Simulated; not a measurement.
CdF2:

```
Cd F
1.0
     0.00000    2.69400    2.69400
     2.69400    0.00000    2.69400
     2.69400    2.69400    0.00000
Cd F
1 2
Direct
  0.00000 0.00000 0.00000
  0.75000 0.75000 0.75000
  0.25000 0.25000 0.25000
```

Base run:

- Program: an electronic-structure code
- Functional: PBEsol
- Potentials or basis: all-electron LAPW, scalar-relativistic
- Cutoff: 293 eV
- Density cutoff: 1170 eV
- Basis error allowed: 0.002 eV/atom
- k mesh: 9 × 9 × 9
- Occupations: fermi-dirac, width 0.05 eV
- Spin: no spin polarisation

Its results: band gap on the k mesh 2.96 eV, indirect (least direct gap 3.42 eV); pressure -0.2 GPa.

Task: The run is repeated on the same cell with these changes: functional from PBEsol to r2SCAN. What comes out?

Result: Band gap on the k mesh 3.83 eV, indirect (least direct gap 4.31 eV); pressure 0.0 GPa.

r2SCAN gives the wider gap, since meta-GGAs in the generalised Kohn-Sham scheme recover part of the derivative discontinuity.

Not every run made on this cell is shown here.

Wall times with 3 atoms in the input: PBEsol band structure, 8.6 s; r2SCAN band structure, 9.6 s. They ran on 2 threads of Arm Neoverse V2. The times give a sense of scale, and aren't a controlled comparison. The hosts were shared, so the times are rough. The program was a development build.
